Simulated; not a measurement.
A 3-atom cell of HfSeS (P3m1) from a materials database, relaxed with r2SCAN+rVV10, was run in a plane-wave code under altered settings. All numbers are computed, without spin polarisation but where a row says otherwise.

```yaml
crystal:
  lattice:
    - [3.69017, 0.00000, 0.00000]
    - [-1.84508, 3.19578, 0.00000]
    - [0.00000, 0.00000, 6.04863]
  atoms:
    - { symbol: Hf, position: [0.66667, 0.33333, 0.98787] }
    - { symbol: Se, position: [0.00000, 0.00000, 0.25352] }
    - { symbol: S, position: [0.33333, 0.66667, 0.75861] }
```

The base run's other keys:
```yaml
kpoints:
  mp_grid: { grid: [6, 6, 4] }
hamiltonian:
  xc: pbe
scf:
  occupations: { method: fixed }
  n_extra_bands: 4
```

It takes 7 iterations with 1389 plane waves at 420 eV and 24 k points, and leaves a mean stress of +2.24 GPa. The gap over this mesh is 0.691 eV. It ran on 4 threads of AMD EPYC (Zen 3), with other jobs on the host.

Outcomes, with energy and stress as changes against the base:
```tsv
setting	outcome	ΔF (meV/atom)	Δ mean stress (GPa)	gap on the mesh (eV)	iterations	wall time
basis.ecutwfc: 300	converged, warned	+45	+0.11	0.685	7	2 s
hamiltonian.xc: r2scan (cutoff then 500 eV)	converged	–	-1.16	1.022	8	5.6 s
basis.ecutwfc: 750	converged	-0.8	-0.01	0.691	7	4.2 s
scf.n_extra_bands: 24	converged	0.0	0.00	0.691	7	3.3 s
scf.occupations: methfessel_paxton 0.5	converged	+3.1	0.00	0.686	7	2.3 s
kpoints.mp_grid.shift: [0.5, 0.5, 0.5]	converged, warned	-7.3	-0.15	0.971	7	3.5 s
scf.n_extra_bands: 1	converged	0.0	0.00	0.691	7	2.3 s
scf.occupations: fermi_dirac 0.05	converged	0.0	0.00	0.691	7	2.3 s
scf.occupations: fermi_dirac 0.001	converged	0.0	0.00	0.691	7	2.5 s
scf.n_extra_bands: 0	converged	0.0	0.00	0.691	7	2.2 s
scf.mixing.ndim: 30	converged	0.0	0.00	0.691	7	2.2 s
magnetization.initial_magnetization: 0.5	refused	–	–	–	–	0.13 s
scf.n_bands: 12	refused	–	–	–	–	0.06 s
```
A dash marks a value that wasn't obtained or can't be compared. Stress is positive in compression. Its mean hides that meshes of lower symmetry stress the axes unequally. The base took 2.7 s.

- basis.ecutwfc: 300. 833 plane waves in place of 1389. The free energy moves by +45 meV an atom, the mean stress by +0.11 GPa and the gap on the mesh by -0.006 eV (to 0.685). The basis is too small: these are errors of the cutoff. Warned: cutoff below recommended.
- hamiltonian.xc: r2scan. The cutoff follows the functional, from 420 to 500 eV. The mean stress moves by -1.16 GPa and the gap on the mesh by +0.331 eV (to 1.022). It's another functional on the same cell, so totals aren't comparable.
- scf.occupations: methfessel_paxton 0.5. The free energy moves by +3.1 meV an atom, the mean stress by 0.00 GPa and the gap on the mesh by -0.005 eV (to 0.686). The term −TS is +7.5 meV an atom, of a sign that arises since this scheme's broadening is partly negative. A width of 0.5 eV moves electrons across a gap of 0.69 eV: this is no longer the ground state.
- kpoints.mp_grid.shift: [0.5, 0.5, 0.5]. The free energy moves by -7.3 meV an atom, the mean stress by -0.15 GPa and the gap on the mesh by +0.280 eV (to 0.971). The mesh breaks the crystal's symmetry, so the stress, and any force that symmetry no longer fixes, lose it too. The gap changes mostly because other points are sampled; a mesh that misses a band edge overestimates it. Warned: symmetry narrowed by mesh.
- magnetization.initial_magnetization: 0.5. The input is refused before any iteration. Error: inconsistent input (scf.occupations.method, magnetization): a σ = 0 step fill (method: fixed, or a smearing width below the step floor) with no hard lock on the total moment puts the same N_el/2 bands in each spin channel, which gives a total moment of zero, but the starting moments sum to +0.5000 μB […]
- scf.n_bands: 12. It is rejected at once. Error: YAML parse error: line 17 column 3: unknown field `n_bands`, expected one of max_iter, algorithm, n_extra_bands, self_checks, convergence, lower_state_search, omitted_lower_state_checks, lower_solution_reach, mixing, occupations, eigensolver, initial_density, exx

Within 1 meV an atom, 0.1 GPa and 0.005 eV of the base stay: basis.ecutwfc: 750; scf.n_extra_bands: 24; scf.n_extra_bands: 1; scf.occupations: fermi_dirac 0.05; scf.occupations: fermi_dirac 0.001; scf.n_extra_bands: 0; scf.mixing.ndim: 30.

No spin-orbit coupling is included; it can move band edges with weight on the heavy atoms by tenths of an eV.
